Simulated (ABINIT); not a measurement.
Crystal: ZrO2.

```
Zr O
1.0
     3.59610    0.00000    0.00000
     0.00000    3.59610    0.00000
     0.00000    0.00000    5.17700
Zr O
2 4
Direct
  0.50000 0.50000 0.50000
  0.00000 0.00000 0.00000
  0.50000 0.00000 0.79700
  0.50000 0.00000 0.29700
  0.00000 0.50000 0.70300
  0.00000 0.50000 0.20300
```

Program: ABINIT 10.8.3 (patched build). Alike in all runs: no spin polarisation; cell as given; smearing fermi-dirac 0.05 eV.

Order these runs on this cell by their pressure, lowest first.
A. level PBE; potentials or basis JTH PAW PBE v2.0; k mesh 9 × 9 × 6; cutoff (eV) 626; fine-grid cutoff 1224.51 eV; mesh quality not flagged
B. level LDA-PZ; potentials or basis JTH PAW LDA v2.0; k mesh 7 × 7 × 5; cutoff (eV) 626; fine-grid cutoff 1224.51 eV; mesh quality not flagged
C. level PBEsol; potentials or basis JTH PAW PBE v2.0; k mesh 4 × 4 × 3; cutoff (eV) 626; fine-grid cutoff 1224.51 eV; mesh quality coarse
D. level r2SCAN; potentials or basis JTH PAW PBE v2.0; k mesh 3 × 3 × 2; cutoff (eV) 762; fine-grid cutoff 1360.57 eV; mesh quality coarse

B (-8.0 GPa), C (-2.5 GPa), D (0.6 GPa), A (4.6 GPa).

Caveats: some runs use coarse meshes; the PAW data sets were made with another functional, which shifts forces and pressure a little (some runs).

Wall-clock times with 6 atoms in the input: PBEsol single point, 40 s; r2SCAN single point, 69 s; PBE single point, 2.1 min; LDA-PZ band structure, 4.1 min. They ran on one thread of Arm Neoverse V2. Launch command: `abinit run.abi > log 2>&1`. Each time covers all that its run computed. The hosts were shared with other jobs, which can slow a run.
